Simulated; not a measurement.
# SnAu (Yuanjiangite) (P6_3/mmc): a series of runs

Aim: see how the results for SnAu (Yuanjiangite) move with the level of theory and the settings. Levels: BLYP, r2SCAN. Tasks: band structure.

All numbers are computed with an electronic-structure code; they aren't measurements. Logs are shortened: lines on timing, memory, paths and dates and some standing lists are left out, and cuts for length are marked.

### Step 1. Starting point

The structure is hexagonal, space group P6_3/mmc (No. 194). Conventional cell: a = 4.314 Å, b = 4.314 Å, c = 5.512 Å, α = 90.00°, β = 90.00°, γ = 120.00°. Around Au (site symmetry -3m) lie 2 Au at 2.76 Å and 6 Sn at 2.85 Å. Sn (site symmetry -6m2) has 6 Au at 2.85 Å as nearest neighbours.

### Step 2. Band structure, BLYP

The input, input.yaml:

```yaml
crystal:
  lattice:
    - [4.314, 0.0, 0.0]
    - [-2.157, 3.7360335919, 0.0]
    - [0.0, 0.0, 5.512]
  atoms:
    - { symbol: Au, position: [0.0, 0.0, 0.5] }
    - { symbol: Au, position: [0.0, 0.0, 0.0] }
    - { symbol: Sn, position: [0.6666666667, 0.3333333333, 0.75] }
    - { symbol: Sn, position: [0.3333333333, 0.6666666667, 0.25] }
hamiltonian:
  xc: blyp
  pseudopotentials: { kind: paw }
kpoints:
  mp_grid: { grid: [7, 7, 5] }
  band_path:
    path:
      - [[0.0, 0.0, 0.0], [0.5, 0.0, 0.0], [0.3333333333, 0.3333333333, 0.0], [0.0, 0.0, 0.0], [0.0, 0.0, 0.5], [0.5, 0.0, 0.5], [0.3333333333, 0.3333333333, 0.5], [0.0, 0.0, 0.5]]
      - [[0.5, 0.0, 0.5], [0.5, 0.0, 0.0]]
      - [[0.3333333333, 0.3333333333, 0.0], [0.3333333333, 0.3333333333, 0.5]]
    npoints: 14
scf:
  occupations: { method: fermi_dirac, width: 0.05 }
  n_extra_bands: 10
output:
  forces: true
  stress: true
  eigenvalues: true
  fatbands: false
  write_density: true
  write_potential: true
  elf: true
  volumetric_format: npy
```

Potentials or basis: built-in PAW.

The run is started by

```sh
$ dft run input.yaml --threads 2 --pin off --max-ram 5632MiB --backend cpu --events-out ev --progress --plain --runs-dir out
```

Output:

```text
Warning: RAYON_NUM_THREADS=2 ignored (pool sized by the plan → 2); use --threads N
scf.n_extra_bands = 10 over 33 filled bands (N_el = 66.0): the run solves 43 bands
Engine: dft, x86_64-unknown-linux-gnu
Pseudopotentials: kind: paw
Pseudopotential: Au, paw, valence charge 19, recommended cutoff 420 eV (normal), Au.paw
Pseudopotential: Sn, paw, valence charge 14, recommended cutoff 420 eV (normal), Sn.paw
Functional definition: BLYP
  parameter beta = 0.0042
  parameter a = 0.04918
  parameter b = 0.132
  parameter c = 0.2533
  parameter d = 0.349
  exchange = b88_x(beta = beta)
  correlation = lyp_c(a = a, b = b, c = c, d = d)
Crystal: 4 atoms, lattice volume = 88.838 Å³
Basis set: ecut = 420 eV, 1753 PW (Γ), exchange–correlation on 60×60×80 points (8 copies of the dense FFT grid, shifted against one another)
Bands: 43, of which v1, the nominal top of the filled ones, is band 33 counted from 1 (32 counted from 0)
Symmetry: 24 space group operations
Space group: P63/mmc (ITA 194), of the structure as read, at distance tolerance 4.5e-5 Å
k-points: 24 of 245
Non-local potential: Au, projectors of the file, l = 0: 3, l = 1: 2, l = 2: 2, l = 3: 1
Non-local potential: Sn, projectors of the file, l = 0: 2, l = 1: 2, l = 2: 2, l = 3: 2
PAW form: soft (Blöchl's): semilocal exchange-correlation on the pseudo side does not see the compensation charge
PAW frozen core: Au, regenerated for the run's functional, and the local potential with it (the file was generated under x = pbe(κ = 0.804, μ = 0.2195149727645171), c = pbe(β = 0.06672455060314922))
PAW frozen core: Sn, regenerated for the run's functional, and the local potential with it (the file was generated under x = pbe(κ = 0.804, μ = 0.2195149727645171), c = pbe(β = 0.06672455060314922))
PAW one-centre angular grid: Au, 590 points (default); XC on 64 Gauss nodes
PAW one-centre angular grid: Sn, 590 points (default); XC on 64 Gauss nodes
Initial density: superposition of atomic densities (neutral atoms: chi_scale 0, normalization atom), corrected by the library's trained network
Initial wavefunctions: pseudopotential atomic-orbital guess
Functional: x = b88, c = lyp
SCF iter   1: F=—  HF=-38433.420922 eV  |F-HF|=—  |Δ(HF+E_count)|=         —  Δρ=7.63e-3  dr2=4.37e-2  ethr=1.77e-3  ⟨swp⟩=6.6  Hψ=4307  notcnv=0  defer=27
preconditioner: auto → LDOS  [metal: Δε(μ)=0.029 eV  Ē_g=17.372 eV  σ=0.050 eV  W_gap=0.15  n_scr=22 (ndim 8)  ℏωp=27.9 eV  f_vac=0.022  D(μ)=2.64/eV (n_scr^D=22)  β→1.0]
SCF iter   2: F=—  HF=-38433.414330 eV  |F-HF|=—  |Δ(HF+E_count)|=   6.59e-3  Δρ=2.67e-3  dr2=4.88e-3  ethr=6.62e-5  ⟨swp⟩=2.0  Hψ=1700  notcnv=0  defer=103
SCF iter   3: F=—  HF=-38433.414190 eV  |F-HF|=—  |Δ(HF+E_count)|=   1.40e-4  Δρ=1.45e-3  dr2=1.68e-3  ethr=7.40e-6  ⟨swp⟩=2.0  Hψ=1777  notcnv=0  defer=103
SCF iter   4: F=—  HF=-38433.413764 eV  |F-HF|=—  |Δ(HF+E_count)|=   4.26e-4  Δρ=2.70e-4  dr2=5.33e-5  ethr=2.54e-6  ⟨swp⟩=2.1  Hψ=1282  notcnv=0  defer=103
SCF iter   5: F=—  HF=-38433.413764 eV  |F-HF|=—  |Δ(HF+E_count)|=   5.39e-7  Δρ=5.39e-5  dr2=3.55e-6  ethr=8.08e-8  ⟨swp⟩=2.0  Hψ=1541  notcnv=0  defer=103
SCF iter   6: F=—  HF=-38433.413763 eV  |F-HF|=—  |Δ(HF+E_count)|=   1.22e-6  Δρ=1.43e-5  dr2=1.94e-7  ethr=5.37e-9  ⟨swp⟩=2.0  Hψ=1526  notcnv=0  defer=103
SCF iter   7: F=-38433.413763 eV  HF=-38433.413763 eV  |F-HF|=1.30e-8  |Δ(HF+E_count)|=   5.68e-8  Δρ=3.66e-6  dr2=1.60e-8  ethr=1.52e-10  ⟨swp⟩=13.9  Hψ=7463  notcnv=0
SCF 1 converged in 7 iterations: F = -38433.413763 eV  dr2 = 1.60e-8
NSCF: frozen V_eff on 129 k-points
SCF converged after 7 iterations
Free energy (F): -38433.413763 eV
Harris-Foulkes:  -38433.413763 eV  (|F-HF|=1.30e-8)
Internal energy: -38433.393815 eV  (E = F + TS)
E sigma→0 (E₀):  -38433.403789 eV
Entropy (-TS):   -0.019949 eV (-4.987 meV/atom)
Fermi energy:    15.134078 eV
--- Per-component energies (eV) ---
  E_band       = -699.349408
  E_kinetic    = 1590.994665
  E_local      = -6249.200824  (includes V_loc(G=0)·N_el)
  E_nonlocal   = 73.484250
  E_hartree    = 3020.214981
  E_xc         = -1213.391829
  E_vxc        = -734.680914  (∫ρ·V_xc dr)
  E_paw        = -27781.614240  (= ΣΔE_a)
  E_vpaw       = -1420.383599  (= ΣTr[D̂ρ^β])
  E_aug_tail   = 0.002523  (compensation charges beyond the density's cutoff)
  E_ewald      = -7873.915370
  E_core_change = 0.032030  (= ΣΔE_core)
  E_smearing   = -0.019949  (= −TS)
  E_closure    = 0.000000  (closes the sum)
  Σ components = -38433.413763   (vs F -38433.413763, Δ=0.00e0)
--- Forces (eV/Å), atoms counted from 1 ---
  atom   1  Au    -0.00000000     0.00000000    -0.00000000
  atom   2  Au    -0.00000000     0.00000000    -0.00000000
  atom   3  Sn    -0.00000000    -0.00000000    -0.00000000
  atom   4  Sn    -0.00000000     0.00000000     0.00000000
  max |Σ_I F_I| component: 2.78e-17 eV/Å
--- Stress (GPa, compression-positive) ---
       12.798117      -0.000000       0.000000
        0.000000      12.798117       0.000000
        0.000000       0.000000      15.580686
  P = ⅓ Tr σ = 13.7256 GPa (137.256 kbar)
--- Band table (eV; the first three rows and the last of 24) ---
  k-point 0: bands = ["-91.1833", "-91.1751", "-42.6908", "-42.5650", "-42.5650", "-42.5472", "-42.5472", "-42.4943", "-6.4949", "-6.4949", "-6.4814", "-6.4814", "-6.4738", "-6.4738", "-6.4517", "-6.4346", "-6.4290", "-6.4290", "4.1555", "8.3970", "8.6515", "8.8896", "8.8896", "8.9518", "9.7183", "9.7183", "10.4014", "10.4014", "11.3646", "11.3646", "14.3446", "16.1211", "16.1211", "18.1294", "18.2937", "18.5918", "18.5918", "19.2952", "21.2160", "21.2160", "22.6606", "22.6606", "23.1757"]
  k-point 1: bands = ["-91.1825", "-91.1759", "-42.6722", "-42.5633", "-42.5633", "-42.5489", "-42.5489", "-42.5133", "-6.4941", "-6.4941", "-6.4829", "-6.4829", "-6.4692", "-6.4692", "-6.4499", "-6.4360", "-6.4331", "-6.4331", "4.3768", "7.3289", "8.6569", "9.0318", "9.0318", "9.8139", "9.8139", "10.0548", "10.2737", "10.2737", "11.0826", "11.0826", "14.1178", "16.5176", "16.5176", "17.4102", "18.5081", "18.5081", "18.8136", "19.4676", "21.1240", "21.1240", "21.7514", "22.1440", "22.1440"]
  k-point 2: bands = ["-91.1805", "-91.1780", "-42.6234", "-42.5627", "-42.5589", "-42.5589", "-42.5534", "-42.5534", "-6.4911", "-6.4911", "-6.4867", "-6.4867", "-6.4577", "-6.4577", "-6.4452", "-6.4441", "-6.4441", "-6.4399", "5.0195", "6.0293", "9.3649", "9.4203", "9.4203", "9.9102", "9.9102", "10.0904", "10.0904", "10.1647", "10.5367", "10.5367", "14.5594", "15.9615", "17.3766", "17.3766", "18.1431", "18.1431", "19.7864", "19.8381", "20.9761", "21.0539", "21.0539", "21.3689", "21.3689"]
  k-point 23: bands = ["-91.1805", "-91.1779", "-42.6233", "-42.5627", "-42.5594", "-42.5592", "-42.5538", "-42.5537", "-6.4831", "-6.4790", "-6.4758", "-6.4713", "-6.4701", "-6.4656", "-6.4635", "-6.4502", "-6.4250", "-6.4243", "6.8376", "6.9166", "8.8704", "9.3781", "9.4213", "9.8464", "9.8813", "10.3005", "10.3907", "10.4375", "10.5058", "10.7118", "11.6816", "12.0757", "13.1451", "13.6243", "18.8940", "19.9949", "20.6079", "20.9482", "22.2407", "22.8705", "23.5648", "24.0865", "24.8905"]
```

Run time: 3 s. Hardware: 2 threads of AMD EPYC 9R45 (Zen 5), shared host; peak memory 0.59 GiB.

Results:

```
Free energy            : -38433.4138 eV
Pressure               : 13.7 GPa
Band gap on the k mesh : none (metal or under the smearing width)
```

Stress tensor (GPa, compression positive):
```
12.80  0.00  0.00
 0.00 12.80  0.00
 0.00  0.00 15.58
```

Levels at the corners of the path, in eV from the Fermi level:
```
point  band 29  band 30  band 31  band 32  band 33  band 34  band 35  band 36  band 37  band 38
    Γ    -3.77    -3.77    -0.79     0.99     0.99     3.00     3.16     3.46     3.46     4.16
    M    -3.84    -3.76    -1.97    -1.77    -1.71    -1.16     0.89     4.00     4.92     5.03
    K    -3.89    -3.80    -3.80    -1.14    -0.07    -0.07     1.11     1.11     1.65     6.07
    Γ    -3.77    -3.77    -0.79     0.99     0.99     3.00     3.16     3.46     3.46     4.16
    A    -4.84    -4.84     0.07     0.07     2.67     2.67     2.67     2.67     4.81     4.81
    L    -4.45    -4.45    -3.87    -3.87     0.68     0.68     1.77     1.77     4.91     4.91
    H    -4.70    -4.70    -3.26    -3.26    -2.15    -2.15     5.10     5.10     5.98     5.98
    A    -4.84    -4.84     0.07     0.07     2.67     2.67     2.67     2.67     4.81     4.81
    L    -4.45    -4.45    -3.87    -3.87     0.68     0.68     1.77     1.77     4.91     4.91
    M    -3.84    -3.76    -1.97    -1.77    -1.71    -1.16     0.89     4.00     4.92     5.03
    K    -3.89    -3.80    -3.80    -1.14    -0.07    -0.07     1.11     1.11     1.65     6.07
    H    -4.70    -4.70    -3.26    -3.26    -2.15    -2.15     5.10     5.10     5.98     5.98
```

Caveat: spin-orbit coupling is left out, which moves the levels of the heavy elements; the PAW data sets come from PBE, with cores solved anew for the run's functional, which leaves a small shift of forces and pressure.

### Step 3. Band structure, r2SCAN

Edit input.yaml of step 2 so:

```diff
@@ -11,3 +11,3 @@
 hamiltonian:
-  xc: blyp
+  xc: r2scan
   pseudopotentials: { kind: paw }
```

Potentials or basis: built-in PAW.

The run is started by

```sh
$ dft run input.yaml --threads 2 --pin off --max-ram 5632MiB --backend cpu --events-out ev --progress --plain --runs-dir out
```

Output:

```text
Warning: RAYON_NUM_THREADS=2 ignored (pool sized by the plan → 2); use --threads N
scf.n_extra_bands = 10 over 33 filled bands (N_el = 66.0): the run solves 43 bands
[... 2 set-up lines as earlier in the session ...]
Pseudopotential: Au, paw, valence charge 19, recommended cutoff 500 eV (meta_gga), Au.paw
Pseudopotential: Sn, paw, valence charge 14, recommended cutoff 500 eV (meta_gga), Sn.paw
Functional definition: r2SCAN
  parameter k0 = 0.174
  parameter k1 = 0.065
  parameter a1 = 4.9479
  exchange = r2scan_x(k0 = k0, k1 = k1, a1 = a1)
  correlation = r2scan_c
Crystal: 4 atoms, lattice volume = 88.838 Å³
Basis set: ecut = 500 eV, 2247 PW (Γ), exchange–correlation on 128×128×180 points (64 copies of the dense FFT grid, shifted against one another)
[... 44 lines left out ...]
  E_core_change = 1.117992  (= ΣΔE_core)
  E_smearing   = -0.015177  (= −TS)
  E_closure    = 0.000000  (closes the sum)
  Σ components = -38404.780386   (vs F -38404.780386, Δ=0.00e0)
--- Forces (eV/Å), atoms counted from 1 ---
  atom   1  Au    -0.00000000     0.00000000     0.00000000
  atom   2  Au     0.00000000    -0.00000000     0.00000000
  atom   3  Sn    -0.00000000    -0.00000000    -0.00000000
  atom   4  Sn    -0.00000000     0.00000000     0.00000000
  max |Σ_I F_I| component: 1.39e-17 eV/Å
--- Stress (GPa, compression-positive) ---
        2.766234       0.000000       0.000000
        0.000000       2.766234       0.000000
        0.000000       0.000000       4.396958
  P = ⅓ Tr σ = 3.3098 GPa (33.098 kbar)
--- Band table (eV; the first three rows and the last of 24) ---
  k-point 0: bands = ["-94.0034", "-93.9944", "-44.9705", "-44.8402", "-44.8402", "-44.8206", "-44.8206", "-44.7580", "-7.8214", "-7.8214", "-7.8006", "-7.8006", "-7.7925", "-7.7925", "-7.7766", "-7.7588", "-7.7497", "-7.7497", "3.0811", "7.4773", "7.9376", "7.9376", "7.9765", "7.9869", "8.8170", "8.8170", "9.5308", "9.5308", "10.5511", "10.5511", "13.6616", "15.4949", "15.4949", "17.8368", "18.0409", "18.1510", "18.1510", "19.0274", "20.8972", "20.8972", "22.3378", "22.3378", "22.8004"]
  k-point 1: bands = ["-94.0026", "-93.9953", "-44.9505", "-44.8384", "-44.8384", "-44.8225", "-44.8225", "-44.7785", "-7.8194", "-7.8194", "-7.8025", "-7.8025", "-7.7885", "-7.7885", "-7.7747", "-7.7603", "-7.7539", "-7.7539", "3.3155", "6.4431", "7.7433", "8.0874", "8.0874", "8.9172", "8.9172", "9.2460", "9.3970", "9.3970", "10.2509", "10.2509", "13.5248", "15.9235", "15.9235", "17.2683", "18.0688", "18.0688", "18.3479", "19.1876", "20.7688", "20.7688", "21.4665", "21.7632", "21.7632"]
  k-point 2: bands = ["-94.0003", "-93.9975", "-44.8977", "-44.8335", "-44.8335", "-44.8320", "-44.8274", "-44.8274", "-7.8140", "-7.8140", "-7.8076", "-7.8076", "-7.7781", "-7.7781", "-7.7698", "-7.7649", "-7.7649", "-7.7643", "3.9960", "5.0656", "8.4680", "8.4970", "8.4970", "9.0142", "9.0142", "9.2064", "9.2064", "9.2986", "9.6741", "9.6741", "14.1593", "15.7092", "16.8546", "16.8546", "17.6863", "17.6863", "19.4631", "19.5046", "20.5689", "20.6371", "20.6371", "20.9309", "20.9309"]
  k-point 23: bands = ["-94.0003", "-93.9975", "-44.8976", "-44.8341", "-44.8339", "-44.8319", "-44.8280", "-44.8278", "-7.8076", "-7.8014", "-7.7994", "-7.7931", "-7.7887", "-7.7848", "-7.7826", "-7.7723", "-7.7474", "-7.7467", "5.9606", "6.0454", "7.9422", "8.4568", "8.4938", "8.9537", "8.9870", "9.4297", "9.5230", "9.5782", "9.6481", "9.8696", "10.9359", "11.3852", "12.3643", "12.9064", "18.5527", "19.7069", "20.3935", "20.7440", "21.9697", "22.5898", "23.0971", "23.8489", "24.5140"]
```

bands.tsv:

```text
# k_distance	band_0	band_1	band_2	band_3	band_4	band_5	band_6	band_7	band_8	band_9	band_10	band_11	band_12	band_13	band_14	band_15	band_16	band_17	band_18	band_19	band_20	band_21	band_22	band_23	band_24	band_25	band_26	band_27	band_28	band_29	band_30	band_31	band_32	band_33	band_34	band_35	band_36	band_37	band_38	band_39	band_40	band_41	band_42
[... 149 lines left out ...]
6.304573	-108.562479	-108.562479	-59.428376	-59.428376	-59.394572	-59.394572	-59.394421	-59.394421	-22.362304	-22.362304	-22.353948	-22.353948	-22.351609	-22.351609	-22.351578	-22.351578	-22.309652	-22.309652	-8.480309	-8.480309	-6.072016	-6.072016	-5.826876	-5.826876	-5.501438	-5.501438	-5.053422	-5.053422	-4.987963	-4.987963	-3.383834	-3.383834	-2.370966	-2.370966	5.407430	5.407430	6.394626	6.394626	7.430306	7.430306	9.158333	9.158333	9.326615
```

rho_z.tsv:

```text
# z_ang	rho[e/angstrom^3]
# format = dft-planar-average/11
# lattice	4.314000000	0.000000000	0.000000000
# lattice	-2.157000000	3.736033592	0.000000000
# lattice	0.000000000	0.000000000	5.512000000
# sites	4
# site	79	0.000000000	0.000000000	2.756000000
# site	79	0.000000000	0.000000000	0.000000000
# site	50	2.157000000	1.245344531	4.134000000
# site	50	0.000000000	2.490689061	1.378000000
0.000000	1.129356e0
0.122489	1.089785e0
0.244978	9.812760e-1
0.367467	8.313601e-1
0.489956	6.737575e-1
0.612444	5.437837e-1
[... 37 lines left out ...]
5.267022	9.812760e-1
5.389511	1.089785e0
```

It took 6.2 s on 2 threads of AMD EPYC 9R45 (Zen 5), shared host; peak memory 0.77 GiB.

What came out:

```yaml
Free_energy: -38404.7804 eV
Pressure: 3.3 GPa
Band_gap_on_the_k_mesh: none (metal or under the smearing width)
```

Stress tensor (GPa, compression positive):
```
2.77 0.00 0.00
0.00 2.77 0.00
0.00 0.00 4.40
```

Levels at the corners of the path, in eV from the Fermi level:
```tsv
point	band 29	band 30	band 31	band 32	band 33	band 34	band 35	band 36	band 37	band 38
Γ	-4.01	-4.01	-0.90	0.93	0.93	3.27	3.48	3.59	3.59	4.46
M	-4.09	-4.00	-2.16	-1.98	-1.93	-0.99	0.90	4.03	5.21	5.24
K	-4.14	-4.05	-4.05	-1.33	-0.19	-0.19	1.24	1.24	1.73	6.38
Γ	-4.01	-4.01	-0.90	0.93	0.93	3.27	3.48	3.59	3.59	4.46
A	-5.15	-5.15	0.32	0.32	2.75	2.75	2.75	2.75	5.09	5.09
L	-4.72	-4.72	-4.09	-4.09	0.62	0.62	1.93	1.93	5.19	5.19
H	-4.99	-4.99	-3.38	-3.38	-2.37	-2.37	5.41	5.41	6.39	6.39
A	-5.15	-5.15	0.32	0.32	2.75	2.75	2.75	2.75	5.09	5.09
L	-4.72	-4.72	-4.09	-4.09	0.62	0.62	1.93	1.93	5.19	5.19
M	-4.09	-4.00	-2.16	-1.98	-1.93	-0.99	0.90	4.03	5.21	5.24
K	-4.14	-4.05	-4.05	-1.33	-0.19	-0.19	1.24	1.24	1.73	6.38
H	-4.99	-4.99	-3.38	-3.38	-2.37	-2.37	5.41	5.41	6.39	6.39
```

Caveat: spin-orbit coupling is left out, which moves the levels of the heavy elements; the PAW data sets come from PBE, with cores solved anew for the run's functional, which leaves a small shift of forces and pressure.
